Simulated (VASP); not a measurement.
The system is YNi2P2.

```xyz
5
Lattice="-1.9295 1.9295 4.6660 1.9295 -1.9295 4.6660 1.9295 1.9295 -4.6660" Properties=species:S:1:pos:R:3 pbc="T T T"
Y     0.0000    0.0000    0.0000
Ni    1.9295    0.0000    2.3330
Ni    0.0000    1.9295    2.3330
P     0.0000    0.0000    5.8325
P     0.0000    0.0000    3.4995
```

| Item | Value |
| --- | --- |
| Program | VASP 6.6.1 |
| Task | relaxation of cell and atoms |
| Functional | PBE |
| Dispersion | D3(BJ) |
| Potentials or basis | VASP PAW PBE potentials, release 64 (Y_sv, Ni, P) |
| Cutoff | 600 eV |
| k mesh | 7 × 7 × 7 |
| Occupations | fermi-dirac, width 0.05 eV |
| Spin | collinear spin, ferromagnetic start |
| Starting moments | [0.0, 1.0, 1.0, 0.0, 0.0] μB |

At the start: pressure -2.6 GPa; volume 13.90 Å³/atom.

Where does the relaxation end?

Over 6 steps the energy falls by 4.1 meV/atom and the volume is 13.63 Å³/atom (-1.9 %); space group I4/mmm (No. 139, to 0.05 Å); moment 0.00 μB per cell.

The path:
```csv
step,energy change (eV),largest force (eV/Å),pressure (GPa),volume (Å³)
1,0.0000,0.3458,-2.59,69.49
2,-0.0128,0.1916,2.36,67.25
3,-0.0169,0.2524,0.64,67.96
4,-0.0202,0.0475,0.00,68.08
5,-0.0202,0.0075,0.11,68.07
6,-0.0206,0.0033,-0.10,68.15
```

Final structure:
```xyz
5
Lattice="-1.9151 1.9151 4.6454 1.9151 -1.9151 4.6454 1.9151 1.9151 -4.6454" Properties=species:S:1:pos:R:3 pbc="T T T"
Y     0.0000    0.0000    9.2909
Ni    1.9151    0.0000    2.3227
Ni    0.0000    1.9151    2.3227
P     0.0000    0.0000    5.7830
P     1.9151    1.9151   -1.1376
```

Caveat: pairwise dispersion overbinds metals, which lowers pressure and volume.

Run time: the PBE+D3(BJ) cell relaxation behind this (5 atoms in its input) took 16 min of wall time on one MPI rank of Intel Xeon Platinum 8488C (Sapphire Rapids). Launch command: `mpirun -np 1 vasp_std > vasp.out`. The host was shared with other jobs.
